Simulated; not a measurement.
LuAs:

```
CELL_PARAMETERS angstrom
0.00000 2.83819 2.83819
2.83819 0.00000 2.83819
2.83819 2.83819 0.00000
ATOMIC_POSITIONS crystal
Lu 0.50000 0.50000 0.50000
As 0.00000 0.00000 0.00000
```

The cell is a database's computed one.

Program: an electronic-structure code. Alike in all runs: cell as given. Hardware: 1 thread of Intel(R) Xeon(R) Platinum 8259CL CPU @ 2.50GHz (Skylake/Cascade Lake), with other jobs on the host.

Problem. Order these runs on this cell by their wall time, lowest first.
A. task single point; level PBE; potentials or basis all-electron LAPW, scalar-relativistic; spin off; k mesh 8 × 8 × 8; cutoff (eV) 244; smearing gaussian 0.024 eV; basis error allowed 0.001 eV/atom; mesh quality not flagged
B. task single point; level PBE; potentials or basis all-electron LAPW, scalar-relativistic; spin off; k mesh 5 × 5 × 5; cutoff (eV) 205; smearing fermi-dirac 0.03 eV; basis error allowed 0.004 eV/atom; mesh quality coarse
C. task band structure; level PBEsol; potentials or basis all-electron LAPW, relativistic spinors; spin SOC, no magnetisation; k mesh 6 × 6 × 6; cutoff (eV) 244; smearing fermi-dirac 0.05 eV; basis error allowed 0.001 eV/atom; mesh quality coarse

Solution. B (3.7 s), A (11 s), C (87 s).

Caveats: some runs use coarse meshes; the k mesh is thin for a metal, which can move the energy by tens of meV per atom (some runs).
